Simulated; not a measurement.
The system is MnAlGe.

```
Ge Mn Al
1.0
     3.91400    0.00000    0.00000
     0.00000    3.91400    0.00000
     0.00000    0.00000    5.93300
Ge Mn Al
2 2 2
Direct
  0.00000 0.50000 0.72000
  0.50000 0.00000 0.28000
  0.50000 0.50000 0.00000
  0.00000 0.00000 0.00000
  0.00000 0.50000 0.27300
  0.50000 0.00000 0.72700
```

Program: an electronic-structure code. Alike in all runs: potentials or basis all-electron LAPW, scalar-relativistic; spin collinear, ferromagnetic start; cell as given; k mesh 7 × 7 × 5; smearing fermi-dirac 0.05 eV.

Task: Order these runs on this cell by their pressure, lowest first.
A. level PBEsol; cutoff (eV) 281; basis error allowed 0.001 eV/atom
B. level LDA; cutoff (eV) 260; basis error allowed 0.002 eV/atom
C. level r2SCAN; cutoff (eV) 259; basis error allowed 0.002 eV/atom

Result: B (-9.4 GPa), A (-5.5 GPa), C (-0.3 GPa).

Not every run made on this cell is shown here.

Time and hardware: 3 timed runs behind this (inputs of 6 atoms) took 49 to 96 s of wall time each, on 4 threads of AMD EPYC 7R43 (Zen 3) or Arm Neoverse V1. The hosts were shared, and the program was a development build.
